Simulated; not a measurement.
# Band alignment of van der Waals layers

Plane-wave DFT, PBE (D3 dispersion in the geometry where needed), scalar-relativistic PAW potentials, cutoff 420 eV, no spin-orbit coupling; no spin polarisation. Each layer was relaxed alone in vacuum; layers built from a prototype may never have been made or may have a lower form. Levels count down from the vacuum level.

```csv
layer,valence top (eV),conduction bottom (eV)
NiO₂ (P-3m1 as a slab),8.11,6.79
SnO (P4/nmm as a slab),5.40,2.36
GaSe (P-6m2 as a slab),5.83,3.78
P (Pmna as a slab),4.92,4.19
```

Line the vacuum levels up. What type is each pair, where do electrons and holes collect, and what gap is left across the pair?

| pair | type | electrons | holes | highest valence top to lowest conduction bottom (eV) |
| --- | --- | --- | --- | --- |
| NiO₂ / SnO | III (broken) | NiO₂ | SnO | -1.39 |
| NiO₂ / GaSe | III (broken) | NiO₂ | GaSe | -0.96 |
| NiO₂ / P | III (broken) | NiO₂ | P | -1.87 |
| SnO / GaSe | II (staggered), close call | GaSe | SnO | 1.62 |
| SnO / P | I (straddling) | P | P | 0.73 |
| GaSe / P | I (straddling) | P | P | 0.73 |

Electrons fall to the conduction band that lies deepest under vacuum, holes rise to the shallowest valence band. Type II parts the carriers (detectors, tunnel transistors once the gap left is small), type I gathers them (emitters), and in type III charge moves over until a dipole builds up, so the rule fails there. It holds best for weak coupling; no stack was computed, and quasiparticle corrections widen the gap of a free layer by about 1 eV or more. That can turn type III into II. A close call has an offset or a gap across the pair under 0.1 eV in size, or puts a carrier in the layer whose edges move out most (as a rule the one with the wider gap) by a margin that the corrections can undo; such pairs can change type.

Spin-orbit coupling, left out, can lift the valence top by a tenth of an eV or more in selenides, tellurides and layers of other heavy elements.

Cost: about 5.7 core-minutes for the runs cited, on Intel Xeon 6975P-C (Granite Rapids), Intel Xeon Processor @ 2.70GHz (shared hosts).